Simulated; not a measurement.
Wanted: the native input for a run.

* Task: relaxation of cell and atoms
* Functional: LDA
* Potentials or basis: built-in PAW
* Cutoff: 420 eV (not typed: the program's choice for these potentials)
* k mesh: 6 × 6 × 3
* Occupations: fermi-dirac, width 0.05 eV
* Spin: no spin polarisation
* Target pressure: 2 GPa
* Target pressure (GPa): 2

In2Se3:

```xyz
5
Lattice="3.9754 0.0000 0.0000 1.9861 3.4440 0.0000 0.0164 0.0283 9.8641" Properties=species:S:1:pos:R:3 pbc="T T T"
In    3.9765    2.2985    1.8705
In    2.0014    1.1738    7.9936
Se    3.9893    2.3226    6.6715
Se    1.9886    1.1498    3.1926
Se    0.0000    0.0000    0.0000
```

The cell comes from a database or a generator and needn't be the stable form of this composition.

These files were run (other wordings do the same):

input.yaml

```yaml
crystal:
  lattice:
    - [3.9754087609, 0.0, 0.0]
    - [1.986098734, 3.4440312671, 0.0]
    - [0.0164400351, 0.028333768, 9.864078364]
  atoms:
    - { symbol: In, position: [0.66684806, 0.66583123, 0.1896293] }
    - { symbol: In, position: [0.33315194, 0.33416877, 0.8103707] }
    - { symbol: Se, position: [0.6665612, 0.66881569, 0.67634528] }
    - { symbol: Se, position: [0.3334388, 0.33118431, 0.32365472] }
    - { symbol: Se, position: [0.0, 0.0, 0.0] }
hamiltonian:
  xc: lda
  pseudopotentials: { kind: paw }
kpoints:
  mp_grid: { grid: [6, 6, 3] }
scf:
  occupations: { method: fermi_dirac, width: 0.05 }
output:
  forces: true
  stress: true
  eigenvalues: true
relax:
  f_tol: 0.01
  max_steps: 40
  cell: { stress_tol: 0.05, p_target: 2.0 }
```

Potentials or basis: built-in PAW.

Run with:

```bash
$ dft run input.yaml --threads 2 --pin off --max-ram 5632MiB --backend cpu --events-out ev --progress --plain --runs-dir out
```

It gave:

| Quantity | Value |
| --- | --- |
| Relaxed volume | 23.32 Å³/atom |
| Relaxed cell | a = 3.885 Å, b = 3.885 Å, c = 8.918 Å, α = 89.99°, β = 90.00°, γ = 60.00° |
| Space group after relaxing (to 0.05 Å) | P-3m1 (No. 164) |
| Energy change on relaxing (the enthalpy is what falls) | -14.8 meV/atom |
| Ionic steps | 9 |
| Pressure after relaxing | 2.0 GPa |
| Band gap on the k mesh | none (metal or under the smearing width) |

Caveat: the plane-wave basis is chosen anew once the cell has moved, so the energies of steps on either side of that aren't comparable; the PAW data sets come from PBE, with cores solved anew for the run's functional, which leaves a small shift of forces and pressure.

It took 2.3 min on 2 threads of Intel(R) Xeon(R) Processor @ 2.70GHz, with other jobs on the host, peak memory 0.6 GiB.
